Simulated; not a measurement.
Set up this calculation, as the native input.

```
Task                : single point
Functional          : PBE
Potentials or basis : built-in PAW
Cutoff              : 420 eV (not typed: the program's choice for these potentials)
k mesh              : 7 × 7 × 7
Occupations         : gaussian, width 0.015 eV
Spin                : no spin polarisation
```

The system is HfPbO3.

```xyz
5
Lattice="4.1555 0.0000 0.0000 0.0000 4.1555 0.0000 0.0000 0.0000 4.1555" Properties=species:S:1:pos:R:3 pbc="T T T"
Pb    0.0000    0.0000    0.0000
Hf    2.0777    2.0777    2.0777
O     2.0777    2.0777    0.0000
O     2.0777    0.0000    2.0777
O     0.0000    2.0777    2.0777
```

The cell comes from a database or a generator and needn't be the stable form of this composition.

The input as run:

input.yaml

```yaml
crystal:
  lattice:
    - [4.155481, 0.0, 0.0]
    - [0.0, 4.155481, 0.0]
    - [0.0, 0.0, 4.155481]
  atoms:
    - { symbol: Pb, position: [0.0, 0.0, 0.0] }
    - { symbol: Hf, position: [0.5, 0.5, 0.5] }
    - { symbol: O, position: [0.5, 0.5, 0.0] }
    - { symbol: O, position: [0.5, 0.0, 0.5] }
    - { symbol: O, position: [0.0, 0.5, 0.5] }
hamiltonian:
  xc: pbe
  pseudopotentials: { kind: paw }
kpoints:
  mp_grid: { grid: [7, 7, 7] }
scf:
  occupations: { method: gaussian, width: 0.015 }
output:
  forces: true
  stress: true
  eigenvalues: true
  write_density: true
  write_potential: true
  elf: true
  volumetric_format: npy
```

Potentials or basis: built-in PAW.

Launch:

```bash
$ dft run input.yaml --threads 2 --pin off --max-ram 5632MiB --backend cpu --events-out ev --progress --plain --runs-dir out
```

It gave:

The pressure is 1.2 GPa and the band gap on the k mesh is 2.70 eV, indirect (least direct gap 2.82 eV).

Caveat: odd divisions of the mesh miss points on the zone boundary, where band edges often lie, so the gap on the mesh can be too wide; the pressure holds a Pulay correction of +0.5 GPa for the finite cutoff; spin-orbit coupling is left out, which as a rule narrows the gap of such compounds by several tenths of an eV.

Wall time 2.5 s on 2 threads of Arm Neoverse V1 (shared host), peak memory 0.39 GiB.
